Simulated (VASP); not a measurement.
# TiNi (Pm-3m) in VASP: further runs, part 2 of 3

VASP 6.6.1.

## (4) Single point, PBE+U, collinear spin, ferrimagnetic start

File INCAR:

```
SYSTEM = TiNi
ALGO = Normal
EDIFF = 1E-6
ENCUT = 520
GGA = PE
ISIF = 2
ISMEAR = -1
ISPIN = 2
LASPH = .True.
LCHARG = .False.
LDAU = .True.
LDAUJ = 0 0
LDAUL = 2 2
LDAUPRINT = 1
LDAUTYPE = 2
LDAUU = 4 6
LMAXMIX = 4
LORBIT = 11
LREAL = .False.
LWAVE = .False.
MAGMOM = 1 -0.5
NBANDS = 22
NELM = 100
PREC = Accurate
SIGMA = 0.05
```

File KPOINTS:

```
k-points
0
Gamma
  7 7 7
  0 0 0
```

File POSCAR:

```
TiNi
1.0
    2.9880661300      0.0000000000      0.0000000000
    0.0000000000      2.9880661300      0.0000000000
    0.0000000000      0.0000000000      2.9880661300
Ni Ti
1 1
Direct
    0.0000000000      0.0000000000      0.0000000000
    0.5000000000      0.5000000000      0.5000000000
```

Potentials or basis: VASP PAW PBE potentials, release 64 (Ni, Ti_sv).

Command:

```bash
> cat potpaw_PBE.64/Ni/POTCAR potpaw_PBE.64/Ti_sv/POTCAR > POTCAR
> mpirun -np 1 vasp_std > vasp.out
```

OUTCAR:

```text
SYSTEM = TiNi
   EDIFF = 1E-6
   ENCUT = 520
   GGA = PE
   ISIF = 2
   ISMEAR = -1
   ISPIN = 2
   LASPH = .True.
   LORBIT = 11
   LREAL = .False.
   NELM = 100
   PREC = Accurate

 ion  position               nearest neighbor table
   1  0.000  0.000  0.000-   2 2.59   2 2.59   2 2.59   2 2.59   2 2.59   2 2.59   2 2.59   2 2.59

   2  0.500  0.500  0.500-   1 2.59   1 2.59   1 2.59   1 2.59   1 2.59   1 2.59   1 2.59   1 2.59

  LATTYP: Found a simple cubic cell.
 ALAT       =     2.9880661300

  Lattice vectors:

 A1 = (   2.9880661300,   0.0000000000,   0.0000000000)
 A2 = (   0.0000000000,   2.9880661300,   0.0000000000)
 A3 = (   0.0000000000,   0.0000000000,   2.9880661300)

Analysis of symmetry for initial positions (statically):
=====================================================================
 Subroutine PRICEL returns:
 Original cell was already a primitive cell.

 Routine SETGRP: Setting up the symmetry group for a
 simple cubic supercell.

 Subroutine GETGRP returns: Found 48 space group operations
 (whereof 48 operations were pure point group operations)
 out of a pool of 48 trial point group operations.

The static configuration has the point symmetry O_h .

Analysis of symmetry for dynamics (positions and initial velocities):
=====================================================================
 Subroutine PRICEL returns:
 Original cell was already a primitive cell.

 Routine SETGRP: Setting up the symmetry group for a
 simple cubic supercell.

 Subroutine GETGRP returns: Found 48 space group operations
 (whereof 48 operations were pure point group operations)
 out of a pool of 48 trial point group operations.

The dynamic configuration has the point symmetry O_h .

Analysis of structural, dynamic, and magnetic symmetry:
=====================================================================
 Subroutine PRICEL returns:
 Original cell was already a primitive cell.

 Routine SETGRP: Setting up the symmetry group for a
 simple cubic supercell.

 Subroutine GETGRP returns: Found 48 space group operations
 (whereof 48 operations were pure point group operations)
 out of a pool of 48 trial point group operations.

The overall configuration has the point symmetry O_h .

 Subroutine INISYM returns: Found 48 space group operations
 (whereof 48 operations are pure point group operations),
 and found     1 'primitive' translations

----------------------------------------------------------------------------------------

                                     Primitive cell

  volume of cell :      26.6791

  direct lattice vectors                    reciprocal lattice vectors
     2.988066130  0.000000000  0.000000000     0.334664615  0.000000000  0.000000000
     0.000000000  2.988066130  0.000000000     0.000000000  0.334664615  0.000000000
     0.000000000  0.000000000  2.988066130     0.000000000  0.000000000  0.334664615

  length of vectors
[... 153 lines left out ...]

 onsite density matrix

spin component  1

  0.2097 -0.0000 -0.0000 -0.0000 -0.0000
 -0.0000  0.2097  0.0000 -0.0000  0.0000
 -0.0000  0.0000  0.1396  0.0000  0.0000
 -0.0000 -0.0000  0.0000  0.2097 -0.0000
 -0.0000  0.0000  0.0000 -0.0000  0.1396

spin component  2

  0.1809 -0.0000 -0.0000 -0.0000 -0.0000
 -0.0000  0.1809  0.0000 -0.0000 -0.0000
 -0.0000  0.0000  0.0707  0.0000  0.0000
 -0.0000 -0.0000  0.0000  0.1809 -0.0000
 -0.0000 -0.0000  0.0000 -0.0000  0.0707

 occupancies and eigenvectors

  o =  0.0707  v =  0.0000  0.0000  0.0000  0.0000  0.0000  0.0000  0.0000 -0.0598  0.0000  0.9982      0.0000  0.0000  0.0000  0.0000  0.0000  0.0000  0.0000  0.0000  0.0000  0.0000
  o =  0.0707  v =  0.0000  0.0000  0.0000  0.0000  0.0000  0.0000  0.0000 -0.9982  0.0000 -0.0598      0.0000  0.0000  0.0000  0.0000  0.0000  0.0000  0.0000  0.0000  0.0000  0.0000
  o =  0.1396  v =  0.0000  0.0000 -0.0041 -0.0000  1.0000  0.0000  0.0000  0.0000  0.0000  0.0000      0.0000  0.0000  0.0000  0.0000  0.0000  0.0000  0.0000  0.0000  0.0000  0.0000
  o =  0.1396  v =  0.0000 -0.0000  1.0000 -0.0000  0.0041  0.0000  0.0000  0.0000  0.0000  0.0000      0.0000  0.0000  0.0000  0.0000  0.0000  0.0000  0.0000  0.0000  0.0000  0.0000
  o =  0.1809  v =  0.0000  0.0000  0.0000  0.0000  0.0000  0.0000 -0.1613  0.0000  0.9869  0.0000      0.0000  0.0000  0.0000  0.0000  0.0000  0.0000  0.0000  0.0000  0.0000  0.0000
  o =  0.1809  v =  0.0000  0.0000  0.0000  0.0000  0.0000  1.0000  0.0000  0.0000  0.0000  0.0000      0.0000  0.0000  0.0000  0.0000  0.0000  0.0000  0.0000  0.0000  0.0000  0.0000
  o =  0.1809  v =  0.0000  0.0000  0.0000  0.0000  0.0000  0.0000 -0.9869 -0.0000 -0.1613  0.0000      0.0000  0.0000  0.0000  0.0000  0.0000  0.0000  0.0000  0.0000  0.0000  0.0000
  o =  0.2097  v =  0.0000 -0.5411 -0.0000 -0.8410 -0.0000  0.0000  0.0000  0.0000  0.0000  0.0000      0.0000  0.0000  0.0000  0.0000  0.0000  0.0000  0.0000  0.0000  0.0000  0.0000
  o =  0.2097  v =  0.0000  0.8410  0.0000 -0.5411 -0.0000  0.0000  0.0000  0.0000  0.0000  0.0000      0.0000  0.0000  0.0000  0.0000  0.0000  0.0000  0.0000  0.0000  0.0000  0.0000
  o =  0.2097  v =  1.0000  0.0000  0.0000  0.0000  0.0000  0.0000  0.0000  0.0000  0.0000  0.0000      0.0000  0.0000  0.0000  0.0000  0.0000  0.0000  0.0000  0.0000  0.0000  0.0000

 number of electron      21.9999986 magnetization       0.2626976

 Free energy of the ion-electron system (eV)
  ---------------------------------------------------
  ext. energy  EPLUGINS =         0.00000000
  ---------------------------------------------------
  free energy    TOTEN  =        -7.17971626 eV

  energy without entropy =       -7.16331159  energy(sigma->0) =       -7.17151392

 E-fermi :  10.0530     XC(G=0): -12.5082

 val. band max:        9.9925362948   @ k =   0.2857   0.2857   0.2857
 cond. band min:      10.0674311410   @ k =   0.2857   0.2857   0.1429
 fundamental gap:      0.0748948462
 Fermi energy:        10.0529798403

 spin component 1

 k-point     1 :       0.0000    0.0000    0.0000
  band No.  band energies     occupation
      1     -49.2526      1.00000
      2     -25.2728      1.00000
      3     -25.2728      1.00000
      4     -25.2728      1.00000
      5       1.8224      1.00000
      6       5.7710      1.00000
[... 489 lines left out ...]
     21      20.7446      0.00000
     22      23.8714      0.00000
 Fermi energy:        10.0529798403

 spin component 2

 k-point     1 :       0.0000    0.0000    0.0000
  band No.  band energies     occupation
      1     -49.0288      1.00000
      2     -25.0482      1.00000
      3     -25.0482      1.00000
      4     -25.0482      1.00000
      5       1.9113      1.00000
      6       5.9261      1.00000
[... 489 lines left out ...]
     21      20.8888      0.00000
     22      24.0540      0.00000

------------------------ aborting loop because EDIFF is reached ----------------------------------------

  FORCE on cell =-STRESS in cart. coord.  units (eV):
  Direction    XX          YY          ZZ          XY          YZ          ZX
  --------------------------------------------------------------------------------------
  -------------------------------------------------------------------------------------
  Total        1.6899720      1.6899720      1.6899720      0.0000000      0.0000000      0.0000000
  in kB      101.4891197    101.4891197    101.4891197      0.0000000      0.0000000      0.0000000
  external PRESSURE =     101.4891197 kB  Pullay stress =       0.0000000 kB

 VOLUME and BASIS-vectors are now :
 -----------------------------------------------------------------------------
  energy-cutoff  :      520.00
  volume of cell :       26.68
      direct lattice vectors                 reciprocal lattice vectors
     2.988066130  0.000000000  0.000000000     0.334664615  0.000000000  0.000000000
     0.000000000  2.988066130  0.000000000     0.000000000  0.334664615  0.000000000
     0.000000000  0.000000000  2.988066130     0.000000000  0.000000000  0.334664615

 POSITION                                       TOTAL-FORCE (eV/Angst)
 -----------------------------------------------------------------------------------
      0.00000      0.00000      0.00000         0.000000      0.000000      0.000000
      1.49403      1.49403      1.49403         0.000000      0.000000      0.000000
 -----------------------------------------------------------------------------------
    total drift:                                0.000000      0.000000     -0.000000

  FREE ENERGIE OF THE ION-ELECTRON SYSTEM (eV)
  ---------------------------------------------------
  free  energy   TOTEN  =        -7.1797162566 eV

  energy  without entropy=       -7.1633115876  energy(sigma->0) =       -7.17151392

 total charge

# of ion       s       p       d       tot
------------------------------------------
    1        0.565   0.496   8.562   9.623
    2        2.269   6.205   1.574  10.048
--------------------------------------------------
tot          2.834   6.701  10.136  19.671

 magnetization (x)

# of ion       s       p       d       tot
------------------------------------------
    1       -0.004   0.003  -0.019  -0.020
    2        0.003   0.005   0.222   0.229
--------------------------------------------------
tot         -0.001   0.008   0.203   0.209
```

OSZICAR:

```text
N       E                     dE             d eps       ncg     rms          rms(c)
DAV:   1     0.191473814725E+03    0.19147E+03   -0.10368E+04  1808   0.129E+03
DAV:   2     0.729665123045E+01   -0.18418E+03   -0.17583E+03  1790   0.324E+02
DAV:   3    -0.968327156941E+01   -0.16980E+02   -0.16602E+02  2536   0.980E+01
[... 15 lines left out ...]
DAV:  19    -0.717963939199E+01   -0.12557E-03   -0.16913E-03  2520   0.149E-01    0.125E-02
DAV:  20    -0.717970737643E+01   -0.67984E-04   -0.39038E-03  2478   0.202E-01    0.129E-02
DAV:  21    -0.717969728813E+01    0.10088E-04   -0.14415E-03  2396   0.161E-01    0.155E-02
DAV:  22    -0.717971554401E+01   -0.18256E-04   -0.94570E-05  2214   0.491E-02    0.112E-02
DAV:  23    -0.717971625658E+01   -0.71257E-06   -0.18831E-06  1552   0.104E-02
   1 F= -.71797163E+01 E0= -.71715139E+01  d E =-.164047E-01  mag=     0.2496
```

It took 24 s on 1 thread of Intel Xeon Platinum 8488C (Sapphire Rapids), shared host; peak memory 0.15 GiB.

Results:

| Quantity | Value |
| --- | --- |
| Free energy | -7.1797 eV |
| Pressure | 10.1 GPa |
| Band gap on the k mesh | none (metal or under the smearing width) |
| Net moment | 0.26 μB per cell |
| Site moments | Ni -0.02; Ti +0.23 μB |
| Valence electrons inside the program's atomic spheres | Ni 9.62; Ti 10.05 |

Eigenvalues of the final occupation matrices:
```csv
site,spin,trace,eigenvalues
site 1 d,1,4.29,0.85 0.85 0.85 0.86 0.86
site 1 d,2,4.31,0.86 0.86 0.86 0.86 0.86
site 2 d,1,0.91,0.14 0.14 0.21 0.21 0.21
site 2 d,2,0.68,0.07 0.07 0.18 0.18 0.18
```

Caveat: the U is typed as a test and isn't derived for this compound. The state reached can hang on the start; a lower one may exist.

(Continued in part 3 of 3.)
